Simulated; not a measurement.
# NiCl2: competing structures

Theory: DFT PBE, scalar-relativistic, plane waves, PAW. Settings: cutoff 420 eV, Γ-centred meshes spaced at most about 0.3 Å⁻¹, and about 0.25 Å⁻¹ or finer for metals (2π included), Gaussian smearing. Spin is collinear in cells that carry moments; the others ran without spin or lost their moments.

Formation energies are uncorrected and refer to the elements' standard structures at the same level (Cl₂ as a molecule).

All energies are static (0 K, no zero-point motion). Larger cells and other orderings weren't all tried, so the list isn't exhaustive. Weakly bound directions are ill-defined at this level, which has no dispersion term (R-3m, R3m), and this can change margins and order among such cells. Kohn–Sham gaps at this level usually fall short of measured ones. In such compounds of Ni a zero gap at this level may well be an artefact, since no Hubbard U is applied. A magnetic state wasn't ruled out in cells without spin, among them P6_222. Another magnetic order may lie lower.

Invented guesses and database cells were relaxed alike, and ends that match in structure, energy and magnetic state were merged. ΔE counts from the first row. Coordination counts Cl atoms around Ni (those within 1.25 times the shortest such distance or 1.15 times the sum of covalent radii; the shortest distance is added where it is long for a bond). The ends were matched against large subsets of the Crystallography Open Database and the Materials Project, so a missing match doesn't prove that a structure is unreported.

```
#               reached from              type and space group  atoms  Å³/atom      coordination  ΔE (meV/atom)  gap on mesh (eV)           moments                    in databases
1   a Materials Project cell  cadmium chloride, R-3m (No. 166)      3     23.4              Ni 6              0              1.17  parallel, 1.5 μB  Materials Project, matches COD
2         BeF2 type (P6_222)                  P6_222 (No. 180)      9     33.9              Ni 4            250              0.00              none                        no match
3  3R molybdenite type (R3m)     3R molybdenite, R3m (No. 160)      3     22.7              Ni 6            310              0.14  parallel, 1.5 μB                        no match
4                random cell         fluorite, Fm-3m (No. 225)      3     19.0              Ni 8            593              0.00  parallel, 1.4 μB                        no match
5         AlB2 type (P6/mmm)                  P6/mmm (No. 191)      3     19.7  Ni 12 from 3.1 Å           1521              0.00  parallel, 1.1 μB                        no match
```

The lowest: Space group R-3m (No. 166), trigonal, a = 3.494 Å, c = 19.907 Å. Around Ni lie 6 Cl at 2.40 Å; around Cl lie 3 Ni at 2.40 Å. Its energy over the elements is −0.675 eV/atom. It is a structure that the Crystallography Open Database (COD) lists.

```xyz
3
Lattice="1.7470 1.0086 6.6356 -1.7470 1.0086 6.6356 0.0000 -2.0173 6.6356" Properties=species:S:1:pos:R:3 pbc="T T T"
Ni    0.0000    0.0000    0.0000
Cl    0.0000    0.0000    5.3296
Cl    0.0000    0.0000   14.5772
```

The second: Space group P6_222 (No. 180), hexagonal, a = 6.872 Å, c = 7.450 Å. Ni has 4 Cl at 2.18 Å; Cl has 2 Ni at 2.18 Å. Counting Cl atoms around Ni, the first has Ni 6 and the second has Ni 4. Cells relaxed within their symmetry can be saddle points.

```xyz
9
Lattice="6.8719 0.0000 0.0000 -3.4359 5.9512 0.0000 0.0000 0.0000 7.4500" Properties=species:S:1:pos:R:3 pbc="T T T"
Ni    3.4359    0.0000    0.0000
Ni    1.7180    2.9756    2.4833
Ni   -1.7180    2.9756    4.9667
Cl    0.0000    2.4665    3.7250
Cl    4.7358    1.2333    6.2083
Cl    1.2999    4.7179    1.2417
Cl    3.4359    3.4847    3.7250
Cl   -1.2999    4.7179    6.2083
Cl    2.1361    1.2333    1.2417
```

Some types were kept out of the candidates beforehand, so the set may lack a known form.
